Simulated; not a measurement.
## AlFe: projected DOS by orbital

```yaml
crystal:
  lattice:
    - [2.84551, 0.00000, 0.00000]
    - [0.00000, 2.84551, 0.00000]
    - [0.00000, 0.00000, 2.84551]
  atoms:
    - { symbol: Al, position: [0.00000, 0.00000, 0.00000] }
    - { symbol: Fe, position: [0.50000, 0.50000, 0.50000] }
```

Atoms are numbered in the order listed.

The cell is the one relaxed in the Materials Project (mp-2658), not relaxed further here; entries there can be hypothetical.

The magnetic state is the one reached from the start moments; no search over orders was made, so it needn't be the ground state.

Theory: DFT, r2SCAN, all-electron LAPW, scalar-relativistic.

Sampling and basis: a Γ-centred 14×14×14 k mesh, Fermi–Dirac smearing of 0.08 eV, basis error target 0.5 meV/atom, spin-polarised from start moments Fe2 3 μB, ending with a cell moment of 0.76 μB.

States per eV for one atom of each kind, in 0.4 eV bins named by their centres, from the Fermi level, projected on a minimal set of Löwdin-orthogonalised atomic shells; orbitals are real harmonics on the Cartesian axes, equal curves share a column, and empty bins are left out, as is all above 5.8 eV, near the top of the computed bands.

Fe2 3d:

```
# E all all_up all_dn dz2_up=dx2-y2_up dz2_dn=dx2-y2_dn dxz_up=dyz_up=dxy_up dxz_dn=dyz_dn=dxy_dn
-8.7 0.01 0.00 0.00 0.00 0.00 0.00 0.00
-8.3 0.01 0.00 0.00 0.00 0.00 0.00 0.00
-7.9 0.01 0.01 0.01 0.00 0.00 0.00 0.00
-7.5 0.02 0.01 0.01 0.00 0.00 0.00 0.00
-7.1 0.03 0.02 0.01 0.00 0.00 0.01 0.00
-6.7 0.05 0.03 0.02 0.00 0.00 0.01 0.01
-6.3 0.09 0.05 0.03 0.00 0.00 0.02 0.01
-5.9 0.14 0.09 0.05 0.00 0.00 0.03 0.01
-5.5 0.20 0.13 0.07 0.01 0.01 0.04 0.02
-5.1 0.19 0.10 0.09 0.01 0.01 0.03 0.02
-4.7 0.18 0.10 0.08 0.02 0.01 0.02 0.02
-4.3 0.22 0.13 0.09 0.03 0.02 0.03 0.02
-3.9 0.57 0.45 0.12 0.05 0.03 0.12 0.02
-3.5 0.72 0.42 0.30 0.06 0.04 0.10 0.07
-3.1 0.77 0.45 0.32 0.09 0.05 0.09 0.07
-2.7 1.27 0.90 0.37 0.28 0.09 0.11 0.06
-2.3 1.32 0.62 0.69 0.18 0.24 0.08 0.07
-1.9 1.89 1.34 0.55 0.36 0.19 0.21 0.05
-1.5 2.90 2.43 0.47 0.23 0.19 0.66 0.03
-1.1 2.77 1.94 0.83 0.17 0.26 0.53 0.10
-0.7 1.47 0.54 0.93 0.09 0.14 0.12 0.22
-0.3 2.50 0.18 2.32 0.06 0.15 0.02 0.67
0.1 1.61 0.12 1.49 0.04 0.10 0.01 0.43
0.5 0.86 0.13 0.73 0.06 0.05 0.01 0.21
0.9 0.69 0.59 0.10 0.28 0.03 0.01 0.01
1.3 0.61 0.37 0.24 0.17 0.11 0.01 0.01
1.7 0.93 0.19 0.74 0.08 0.34 0.01 0.02
2.1 0.43 0.12 0.31 0.05 0.13 0.01 0.02
2.5 0.24 0.07 0.17 0.03 0.07 0.00 0.01
2.9 0.14 0.04 0.10 0.02 0.04 0.00 0.01
3.3 0.08 0.03 0.06 0.01 0.02 0.00 0.00
3.7 0.09 0.05 0.03 0.02 0.01 0.00 0.00
4.1 0.15 0.09 0.06 0.03 0.02 0.01 0.00
4.5 0.20 0.10 0.09 0.02 0.03 0.02 0.01
4.9 0.20 0.08 0.12 0.01 0.03 0.02 0.02
5.3 0.19 0.07 0.12 0.01 0.02 0.02 0.03
5.7 0.15 0.05 0.10 0.01 0.01 0.01 0.03
```

Al1 3p:

```
# E all all_up all_dn pz_up=px_up=py_up pz_dn=px_dn=py_dn
-11.1 0.01 0.00 0.00 0.00 0.00
-10.7 0.02 0.01 0.01 0.00 0.00
-10.3 0.04 0.02 0.02 0.01 0.01
-9.9 0.05 0.03 0.03 0.01 0.01
-9.5 0.07 0.03 0.03 0.01 0.01
-9.1 0.08 0.04 0.04 0.01 0.01
-8.7 0.10 0.05 0.05 0.02 0.02
-8.3 0.11 0.05 0.06 0.02 0.02
-7.9 0.12 0.06 0.06 0.02 0.02
-7.5 0.14 0.07 0.07 0.02 0.02
-7.1 0.15 0.08 0.08 0.03 0.03
-6.7 0.16 0.08 0.08 0.03 0.03
-6.3 0.18 0.09 0.09 0.03 0.03
-5.9 0.20 0.10 0.10 0.03 0.03
-5.5 0.21 0.10 0.11 0.03 0.04
-5.1 0.21 0.10 0.11 0.03 0.04
-4.7 0.23 0.11 0.12 0.04 0.04
-4.3 0.27 0.14 0.13 0.05 0.04
-3.9 0.47 0.31 0.16 0.10 0.05
-3.5 0.53 0.22 0.30 0.07 0.10
-3.1 0.44 0.19 0.25 0.06 0.08
-2.7 0.59 0.31 0.28 0.10 0.09
-2.3 0.43 0.13 0.31 0.04 0.10
-1.9 0.19 0.07 0.13 0.02 0.04
-1.5 0.18 0.13 0.05 0.04 0.02
-1.1 0.17 0.11 0.06 0.04 0.02
-0.7 0.13 0.07 0.06 0.02 0.02
-0.3 0.19 0.05 0.14 0.02 0.05
0.1 0.12 0.03 0.09 0.01 0.03
0.5 0.07 0.03 0.04 0.01 0.01
0.9 0.14 0.12 0.02 0.04 0.01
1.3 0.17 0.14 0.03 0.05 0.01
1.7 0.26 0.12 0.14 0.04 0.05
2.1 0.22 0.11 0.12 0.04 0.04
2.5 0.19 0.08 0.10 0.03 0.03
2.9 0.15 0.06 0.08 0.02 0.03
3.3 0.12 0.05 0.07 0.02 0.02
3.7 0.09 0.04 0.05 0.01 0.02
4.1 0.12 0.08 0.04 0.03 0.01
4.5 0.19 0.12 0.06 0.04 0.02
4.9 0.23 0.12 0.10 0.04 0.03
5.3 0.25 0.13 0.11 0.04 0.04
5.7 0.25 0.13 0.12 0.04 0.04
```

Al1 3s:

```
# E all all_up all_dn
-11.1 0.02 0.01 0.01
-10.7 0.04 0.02 0.02
-10.3 0.05 0.02 0.03
-9.9 0.06 0.03 0.03
-9.5 0.07 0.03 0.04
-9.1 0.08 0.04 0.04
-8.7 0.09 0.04 0.05
-8.3 0.10 0.05 0.05
-7.9 0.11 0.06 0.06
-7.5 0.13 0.06 0.07
-7.1 0.16 0.08 0.09
-6.7 0.20 0.10 0.10
-6.3 0.19 0.10 0.09
-5.9 0.18 0.10 0.08
-5.5 0.18 0.09 0.08
-5.1 0.13 0.05 0.07
-4.7 0.09 0.04 0.05
-4.3 0.07 0.03 0.04
-3.9 0.07 0.04 0.04
-3.5 0.07 0.03 0.04
-3.1 0.05 0.02 0.03
-2.7 0.02 0.01 0.02
-2.3 0.01 0.00 0.01
-1.9 0.01 0.00 0.00
-1.5 0.01 0.01 0.00
-1.1 0.01 0.01 0.00
-0.7 0.01 0.00 0.00
-0.3 0.01 0.00 0.01
0.9 0.01 0.01 0.00
1.3 0.02 0.02 0.00
1.7 0.03 0.02 0.01
2.1 0.03 0.02 0.02
2.5 0.03 0.01 0.02
2.9 0.02 0.01 0.01
3.3 0.02 0.01 0.01
3.7 0.02 0.01 0.01
4.1 0.08 0.07 0.01
4.5 0.15 0.12 0.04
4.9 0.20 0.12 0.08
5.3 0.27 0.12 0.15
5.7 0.22 0.09 0.13
```

Fe2 4s:

```
# E all all_up all_dn
-11.1 0.02 0.01 0.01
-10.7 0.04 0.02 0.02
-10.3 0.05 0.02 0.02
-9.9 0.05 0.03 0.03
-9.5 0.05 0.03 0.03
-9.1 0.05 0.03 0.03
-8.7 0.05 0.03 0.03
-8.3 0.05 0.03 0.03
-7.9 0.05 0.03 0.03
-7.5 0.05 0.03 0.02
-7.1 0.05 0.02 0.02
-6.7 0.04 0.02 0.02
-6.3 0.03 0.02 0.02
-5.9 0.03 0.02 0.02
-5.5 0.03 0.01 0.02
-5.1 0.03 0.02 0.02
-4.7 0.04 0.02 0.02
-4.3 0.05 0.03 0.02
-3.9 0.07 0.04 0.03
-3.5 0.06 0.02 0.04
-3.1 0.02 0.00 0.02
-2.3 0.01 0.01 0.00
-1.9 0.05 0.04 0.01
-1.5 0.06 0.04 0.02
-1.1 0.04 0.01 0.03
-0.7 0.04 0.01 0.03
-0.3 0.04 0.00 0.03
0.1 0.02 0.00 0.01
0.5 0.01 0.00 0.01
0.9 0.02 0.02 0.00
1.3 0.02 0.02 0.00
1.7 0.03 0.01 0.02
2.1 0.02 0.00 0.01
2.5 0.01 0.00 0.01
3.3 0.01 0.01 0.00
3.7 0.09 0.08 0.01
4.1 0.18 0.10 0.07
4.5 0.17 0.07 0.10
4.9 0.13 0.05 0.09
5.3 0.09 0.04 0.05
5.7 0.08 0.04 0.04
```

Time and hardware: the run behind this (2 atoms in its input) took 1.7 min of wall time on one thread of Arm Neoverse V2. Command: `dft run input.yaml --threads 1 --pin off --max-ram 3072MiB --backend cpu --events-out ev --progress --plain --runs-dir out`. The host was shared, so the time is rough. The program was a development build.
